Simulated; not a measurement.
What is wrong with this input? (SnS2)

Someone meant to compute SnS2 with PBE, plane waves and PAW and wrote this input.

```yaml
crystal:
  lattice:
    - [3.6758468805, 0.0, 0.0]
    - [-1.8379234402, 3.1833767789, 0.0]
    - [0.0, 0.0, 12.33894862]
  atoms:
    - { symbol: Sn, position: [0.3333333333, 0.6666666667, 0.62501007] }
    - { symbol: Sn, position: [0.6666666667, 0.3333333333, 0.12501007] }
    - { symbol: S, position: [0.6666666667, 0.3333333333, 0.74340412] }
    - { symbol: S, position: [0.3333333333, 0.6666666667, 0.24340412] }
    - { symbol: S, position: [0.0, 0.0, 0.00658781] }
    - { symbol: S, position: [0.0, 0.0, 0.50658781] }
total_charge: 1
basis:
  ecutwfc: 420
kpoints:
  mp_grid: { grid: [12, 12, 4] }
hamiltonian:
  xc: pbe
scf:
  occupations: { method: fixed }
output:
  forces: true
  stress: true
  eigenvalues: true
```

Command:

```bash
dft run input.yaml --threads 1 --pin off --max-ram 2560MiB --backend cpu --events-out ev --progress --plain --runs-dir out
```

Output, shortened:

```text
Error: inconsistent input (scf.occupations.method, magnetization): a σ = 0 step fill (method: fixed, or a smearing width below the step floor) cannot realise an odd electron count (51) without a locked total moment — the per-k integer fill puts the same N_el/2 bands in each spin channel …
```

Task: What is the cause?
A. No empty bands beside a smearing
B. Starting moments far too small
C. A charge on a gapped cell under fixed occupations
D. A Hubbard U on a species that isn't in the cell
E. A key that the program doesn't know

Result: C. An odd number of electrons can't fill whole bands in two equal spin channels. The cure is a smearing, or a spin lock.

Mended input, as a difference:

```diff
 scf:
-  occupations: { method: fixed }
+  occupations: { method: gaussian, width: 0.05 }
```

Result of the mended run: a pressure of 2.58 GPa, a largest force of 0.403 eV/Å, no gap.

Time of the mended run: 48 s on 1 thread of Intel(R) Xeon(R) Processor @ 2.50GHz (Skylake/Cascade Lake), on a shared host, peak memory 0.5 GiB.